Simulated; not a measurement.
MoPt: equation of state with PBEsol

The system is MoPt.

```xyz
2
Lattice="2.8215 0.0000 0.0000 -1.4107 2.4435 0.0000 0.0000 0.0000 4.5271" Properties=species:S:1:pos:R:3 pbc="T T T"
Pt    0.0000    1.6290    2.2635
Mo    1.4107    0.8145    0.0000
```

The cell comes from a database or a generator and needn't be the stable form of this composition.

- Program: an electronic-structure code
- Task: equation of state
- Functional: PBEsol
- Potentials or basis: all-electron LAPW, scalar-relativistic
- Basis error allowed: 0.001 eV/atom
- k mesh: 11 × 11 × 6
- Occupations: fermi-dirac, width 0.05 eV
- Spin: no spin polarisation

- Equilibrium volume: 14.98 Å³/atom
- Bulk modulus at fixed shape and positions: 296 GPa
- Pressure derivative of the bulk modulus: 4.8

Energy against volume, from the lowest point:
| volume (Å³/atom) | energy (meV/atom) |
| --- | --- |
| 14.669 | 6.36 |
| 14.981 | 0.00 |
| 15.293 | 5.66 |
| 15.605 | 21.95 |
| 15.917 | 47.68 |
| 16.230 | 81.74 |
| 16.542 | 123.17 |

All runs of the series together: 11 min on 1 thread of Arm Neoverse N1, with other jobs on the host.

Caveat: the cell was scaled at fixed shape and fractional positions, which overstates the stiffness of a crystal with free parameters, most of all of layers and chains. The run has no spin-orbit coupling, so splittings on Pt are missing.
